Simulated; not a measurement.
## CuNi under changes of volume

One of the cells (10.826 Å³/atom); the others are scaled copies at fixed shape and fractional positions:

```
Cu Ni
1.0
     1.23899    0.71533    4.07152
    -1.23899    0.71533    4.07152
     0.00000   -1.43066    4.07152
Cu Ni
1 1
Direct
  0.00000 0.00000 0.00000
  0.50000 0.50000 0.50000
```

The cell comes from a database or a generator and needn't be the stable form of this composition.

- Program: an electronic-structure code
- Functional: PBE
- Potentials or basis: built-in PAW
- Cutoff: 420 eV (not typed: the program's choice for these potentials)
- k mesh: 12 × 12 × 12
- Occupations: fermi-dirac, width 0.05 eV
- Spin: collinear spin, ferromagnetic start
- Starting moments: [0.6, 1.0] μB

```csv
volume (Å³/atom),energy over the lowest point (meV/atom),pressure (GPa)
10.176,75.12,23.7
10.393,?,?
10.609,26.33,13.0
10.826,12.00,8.4
11.042,3.43,4.4
11.259,0.00,0.8
11.475,1.16,-2.4
```

Q: What does the run at 10.393 Å³/atom give?

A: Energy over the lowest point 47.12 meV/atom; pressure 18.0 GPa.

Worked out: A Birch-Murnaghan fit of order 3 (a polynomial in V^(-2/3)) to the other rows has its minimum at 11.31 Å³/atom with B0 = V·E''(V) = 173 GPa and B' = 4.9 at fixed shape and positions, which overstates the stiffness. It gives 47.06 meV/atom at 10.393 Å³/atom, against the run's 47.12, and -dE/dV = 17.9 GPa, against 18.0.

Energies are extrapolated to zero smearing.

Caveats: the starting moments weren't kept.

Time and hardware: 7 timed runs behind this (PBE single point; inputs of 2 atoms) took 12 to 30 s of wall time each (median 13 s), on 2 threads of Arm Neoverse V1. Launch command: `dft run input.yaml --threads 2 --pin off --max-ram 5120MiB --backend cpu --events-out ev --progress --plain --runs-dir out`. The hosts were shared, so the times are rough. The program was a development build.
